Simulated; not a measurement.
## Point defect: Se on a Mo site in MoSe2

All numbers below come from DFT PBE, scalar-relativistic, plane waves, PAW. Run with 420 eV cutoff, 2×2×2 k-mesh, shifted by half a step, Gaussian smearing of 0.01 eV, collinear spin in charge +1, -1 alone.

Host crystal, relaxed:

```
Mo Se
1.0
     1.66048    0.95868    7.49575
    -1.66048    0.95868    7.49575
     0.00000   -1.91736    7.49575
Mo Se
1 2
Direct
  0.66678 0.66678 0.66678
  0.40765 0.40765 0.40765
  0.25924 0.25924 0.25924
```

Supercell of 39 atoms, rows in host cell vectors: -2 2 -1; 2 -1 -2; -1 -2 2. Atoms relax at the host's cell, keeping the symmetry that the supercell leaves at the site. The cell is small, so energies carry finite-size errors of tenths of an eV. The host's Kohn–Sham gap is 1.42 eV.

Defect: Se on a Mo site at (0.667, 0.667, 0.667) of the host cell, charge -1.

Give the relaxed supercell.

```xyz
39
Lattice="-6.6419 1.9174 -7.4958 4.9814 4.7934 -7.4958 1.6605 -6.7108 -7.4958" Properties=species:S:1:pos:R:3 pbc="T T T"
Se    1.6605    2.8760   -7.4940
Mo   -1.5637    4.8055  -14.9887
Mo   -1.7499    2.8725   -7.4933
Mo    5.0231   -0.8795  -14.9891
Mo   -1.6713   -0.9648  -14.9892
Mo    3.3687   -0.0757   -7.4933
Mo   -3.3091    0.0087   -7.4929
Mo   -3.3209   -3.8222  -14.9892
Mo    1.6017   -0.8809  -14.9887
Mo    1.6712   -2.8824   -7.4935
Mo   -0.0134    1.9233  -14.9887
Mo   -0.0379   -0.0898   -7.4929
Mo   -1.6589   -2.8906   -7.4929
Se    1.6605    2.8760  -13.3244
Se   -0.0071   -1.9605   -5.8054
Se   -1.6620    2.8890  -13.3253
Se   -1.6485    0.9535   -5.8295
Se    5.0683   -2.8243  -13.3234
Se    3.3105   -0.0078  -13.3253
Se   -3.3172   -0.0264  -13.3005
Se    1.6618    0.8576   -5.8276
Se    0.0409    5.7675  -13.3011
Se    1.5723   -2.8266  -13.3234
Se   -4.9605   -2.8595  -13.3005
Se   -0.0338    0.0277  -13.3011
Se   -1.6852   -2.8661  -13.3005
Se   -3.3210   -1.9174   -9.1568
Se   -0.0070   -1.9606   -9.1809
Se   -1.6621    2.8890  -16.6525
Se   -1.6485    0.9536   -9.1567
Se    3.4081    3.8865   -9.1591
Se    3.3106   -0.0079  -16.6525
Se    3.3247   -1.9440   -9.1824
Se    1.6617    0.8574   -9.1591
Se   -4.9405    0.9742   -9.1809
Se   -0.0884    3.8843   -9.1591
Se    1.6817   -4.7768   -9.1824
Se   -0.0339    0.0277  -16.6767
Se   -1.6854   -2.8660  -16.6782
```
Around the defect: 6 Se at 2.62 Å. The run ended with a moment of 1.00 μB, which may not be the ground spin state.

This form isn't the usual stable structure of the compound.

Wall times with 39 atoms in the input, where recorded: PBE single point, 51 s on 4 threads of Intel Xeon at 2.5 GHz (Skylake/Cascade Lake); PBE relaxation (3 runs), 2.8 to 5.9 min each on 4 threads of AMD EPYC 7B13 (Zen 3). Launch command: `dft run input.yaml --threads 4 --pin off --max-ram 10240MiB --backend cpu --events-out ev --progress --plain --runs-dir out`. Each time covers all that its run computed. The machines were shared with other jobs. The program was a development build.
